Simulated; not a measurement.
Input for the program (plane-wave DFT, PAW):

```yaml
crystal:
  lattice:
    - [4.0977642473, 0.0, 0.0]
    - [0.0, 4.0977642473, 0.0]
    - [0.0, 0.0, 4.0977642473]
  atoms:
    - { symbol: "Y", position: [0.0, 0.0, 0.0] }
    - { symbol: B, position: [0.1989100792, 0.5, 0.5] }
    - { symbol: B, position: [0.5, 0.1989100792, 0.5] }
    - { symbol: B, position: [0.8010899208, 0.5, 0.5] }
    - { symbol: B, position: [0.5, 0.8010899208, 0.5] }
    - { symbol: B, position: [0.5, 0.5, 0.1989100792] }
    - { symbol: B, position: [0.5, 0.5, 0.8010899208] }
basis:
  ecutwfc: 500
kpoints:
  mp_grid: { grid: [10, 10, 10] }
  band_path:
    path:
      - [[0.0, 0.0, 0.0], [0.0, 0.5, 0.0], [0.5, 0.5, 0.0], [0.0, 0.0, 0.0], [0.5, 0.5, 0.5], [0.0, 0.5, 0.0]]
      - [[0.5, 0.5, 0.5], [0.5, 0.5, 0.0]]
    npoints: 14
hamiltonian:
  xc: r2scan
scf:
  occupations: { method: gaussian, width: 0.1 }
  n_extra_bands: 17
output:
  forces: true
  stress: true
  eigenvalues: true
  populations: true
  dos: { projected: true, de: 0.02, nscf_kmesh: { grid: [15, 15, 15] } }
  bader: true
  write_density: true
  write_potential: true
  elf: true
  volumetric_format: npy
```

Run as
```bash
dft run input.yaml --threads 2 --pin off --max-ram 5120MiB --backend cpu --events-out ev --progress --plain --runs-dir out
```

All numbers below come from DFT r2SCAN, scalar-relativistic, plane waves, PAW.

Part of what the program printed, abridged (final results; tables in files aren't shown):

```
SCF 1 converged in 6 iterations: F = -4802.312782 eV  dr2 = 9.01e-8
  Residual-converged pass: ⟨swp⟩=1.1  Hψ=2020  notcnv=0  max |occ|·‖R‖ = 6.9e-9 eV (tolerance 1.0e-8 eV) dr2=9.01e-8  dr2_τ=8.47e-9  dr2_onsite=7.44e-9  max |Δocc| = 1.8e-13
SCF converged after 6 iterations
Free energy (F): -4802.312782 eV
Harris-Foulkes:  -4802.312782 eV  (|F-HF|=4.20e-8)
Internal energy: -4802.307675 eV  (E = F + TS)
E sigma→0 (E₀):  -4802.310229 eV
Entropy (-TS):   -0.005107 eV (-0.730 meV/atom)
Fermi energy:    11.720653 eV
--- Per-component energies (eV) ---
  E_band       = -58.401856
  E_kinetic    = 606.126304
  E_local      = -670.890232  (includes V_loc(G=0)·N_el)
  E_nonlocal   = 116.552871
  E_hartree    = 203.279773
  E_xc         = -360.030420
  E_vxc        = -474.621932  (∫ρ·V_xc dr)
  E_paw        = -3322.068398  (= ΣΔE_a)
  E_vpaw       = -66.238735  (= ΣTr[D̂ρ^β])
  E_aug_tail   = -0.000006  (compensation charges beyond the density's cutoff)
  E_vtau       = 24.107137  (kinetic-family band-sum trace: ∫τ·v_τ [+ j·A + Jᵃ·Aᵃ] dr)
  E_ewald      = -1375.012960
  E_core_change = -0.264606  (= ΣΔE_core)
  E_smearing   = -0.005107  (= −TS)
--- Forces (eV/Å), atoms counted from 1 ---
  atom   1  Y      0.00000000     0.00000000     0.00000000
  atom   2  B      0.03182079     0.00000000     0.00000000
  atom   3  B      0.00000000     0.03182079     0.00000000
  atom   4  B     -0.03182079     0.00000000     0.00000000
  atom   5  B      0.00000000    -0.03182079     0.00000000
  atom   6  B      0.00000000     0.00000000     0.03182079
  atom   7  B      0.00000000     0.00000000    -0.03182079
--- Stress (GPa, compression-positive) ---
       -1.131019       0.000000       0.000000
        0.000000      -1.131019       0.000000
        0.000000       0.000000      -1.131019
  P = ⅓ Tr σ = -1.1310 GPa (-11.310 kbar)
--- Band table (eV; the first three rows and the last of 56) ---
  k-point 0: bands = ["-34.2732", "-13.5344", "-13.5344", "-13.5344", "-5.4461", "2.6104", "3.0109", "3.0109", "3.0109", "4.0061", "4.0061", "9.5763", "9.5763", "9.5763", "12.7701", "12.7701", "12.7701", "12.7845", "12.7845", "14.8849", "14.8849", "14.8849", "16.6578", "17.9821", "17.9821", "17.9821", "23.5101", "23.5101", "25.1044", "25.8427", "25.8427", "25.8427"]
  k-point 1: bands = ["-34.2728", "-13.5450", "-13.5332", "-13.5332", "-5.4035", "1.9788", "3.0375", "3.0375", "3.1061", "4.0483", "4.6694", "9.2556", "9.2556", "9.6252", "11.6284", "12.8783", "13.1713", "13.1713", "13.9897", "14.6806", "14.6806", "14.7372", "16.2197", "18.4164", "18.4164", "18.4580", "22.7427", "23.5520", "25.3509", "25.6069", "25.8525", "25.8525"]
  k-point 2: bands = ["-34.2718", "-13.5725", "-13.5300", "-13.5300", "-5.2862", "1.1071", "3.1105", "3.1105", "3.2114", "4.1656", "5.7876", "8.6254", "8.6254", "9.7631", "10.6096", "13.1419", "13.6106", "13.6106", "14.3570", "14.7696", "14.7696", "15.1784", "15.5813", "19.1317", "19.4250", "19.4250", "21.1589", "23.6849", "24.9727", "25.8153", "25.8153", "26.0114"]
  k-point 55: bands = ["-34.2614", "-13.6008", "-13.6008", "-13.6008", "-4.3625", "0.6792", "0.6792", "0.6792", "5.3897", "5.3897", "5.3897", "8.9470", "8.9470", "8.9470", "14.5557", "14.5557", "14.7989", "14.9527", "14.9527", "14.9527", "16.1482", "18.2590", "18.2590", "18.2590", "19.4663", "19.4663", "19.4663", "20.8047", "20.8047", "20.8395", "20.8395", "20.8395"]
--- Löwdin populations: 7 sites ---
  site symbol q [e]
     0      Y      9.7348
     1      B      3.1970
     2      B      3.1970
     3      B      3.1970
     4      B      3.1970
     5      B      3.1970
     6      B      3.1970
  spilling = 0.002873 (of n_electrons = 29.000000)
--- Bader charges: 7 sites ---
  site symbol charge [e]  shift [e]
     0      Y      1.9325     0.0000
     1      B     -0.3221     0.0000
     2      B     -0.3221     0.0000
     3      B     -0.3221     0.0000
     4      B     -0.3221     0.0000
     5      B     -0.3221     0.0000
     6      B     -0.3221     0.0000
  estimated error of the sums over rays = 2.0e-4 e
```

Self-consistency was reached.

It took 46 s on 2 threads of Arm Neoverse V1 (shared host), peak memory 0.54 GiB.